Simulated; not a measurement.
# InSe: smallest direct gap on path against volume per atom

Results calculated with an electronic-structure code, not measured. Periodic Kohn-Sham DFT of a crystal at fixed atoms; Kohn-Sham levels at symmetry points; band -1 is the highest filled and +1 the lowest empty one at that point, spin up along a +z start moment.

Cell of the first row (space group R3m, No. 160):
```
CELL_PARAMETERS angstrom
1.95920 1.13110 8.14690
-1.95920 1.13110 8.14690
0.00000 -2.26230 8.14690
ATOMIC_POSITIONS crystal
In 0.00000 0.00000 0.00000
In 0.11220 0.11220 0.11220
Se 0.61550 0.61550 0.61550
Se 0.83000 0.83000 0.83000
```

Settings of every row: method all-electron LAPW; functional PBE; relativity scalar; k mesh 7x7x7; filling fermi-dirac; smearing width 0.01 eV; basis error target 1 meV/atom; nucleus gaussian.

Atom start moment: 0 on all atoms.

Limits: a layered crystal: even scaling strains the bonds within the layers, so this curve is stiffer than the crystal under pressure; semilocal functionals tend to give too small a gap; no spin-orbit coupling, which shifts gaps with heavier elements (InSe).

Limits of some rows: small gap, it may come from the mesh (row 5, 6, 7, 8, 9).

| row | volume per atom (Å³) | smallest direct gap on path (eV) | band gap (eV) |
| --- | --- | --- | --- |
| 1 | 27.081 | 0.573 | 0.573 |
| 2 | 27.657 | 0.511 | 0.511 |
| 3 | 28.234 | 0.452 | 0.452 |
| 4 | 28.522 | 0.425 | 0.425 |
| 5 | 28.81 | ? | ? |
| 6 | 29.098 | 0.372 | 0.372 |
| 7 | 29.386 | 0.347 | 0.347 |
| 8 | 29.962 | 0.299 | 0.299 |
| 9 | 30.538 | 0.255 | 0.255 |

Question: what smallest direct gap on path should row 5 give?

Worked fit of smallest direct gap on path. Take t = volume per atom − 29, in Å³. The shown rows have t = -1.919, -1.343, -0.766, -0.478, 0.098, 0.386, 0.962, 1.538. Least squares give smallest direct gap on path = 0.3806 − 0.08988 × t + 0.00537 × t² eV; a straight line predicts inner rows, each left out in turn, worse (root mean square 0.0051 against 0.00039 eV). The rows lie off it by 0.000, 0.000, -0.001, 0.000, 0.000, 0.000, 0.000, 0.000. The withheld row has t = -0.19, so the fit gives 0.3806 − 0.08988 × (-0.19) + 0.00537 × (-0.19)² = 0.398 eV.

The calculation gave 0.398 eV. The fit meets it to the printed digit.

The other values of row 5: band gap 0.398 eV.

Cost: 9 timed runs behind this (inputs of 4 atoms) took 79 s to 2.8 min of wall time each (median 90 s), on one thread of various Arm Neoverse and Intel Xeon processors. Launch command: `dft run input.yaml --threads 1 --pin off --max-ram 4096MiB --backend cpu --events-out ev --progress --plain --runs-dir out`. The hosts were shared, and the program was a development build.
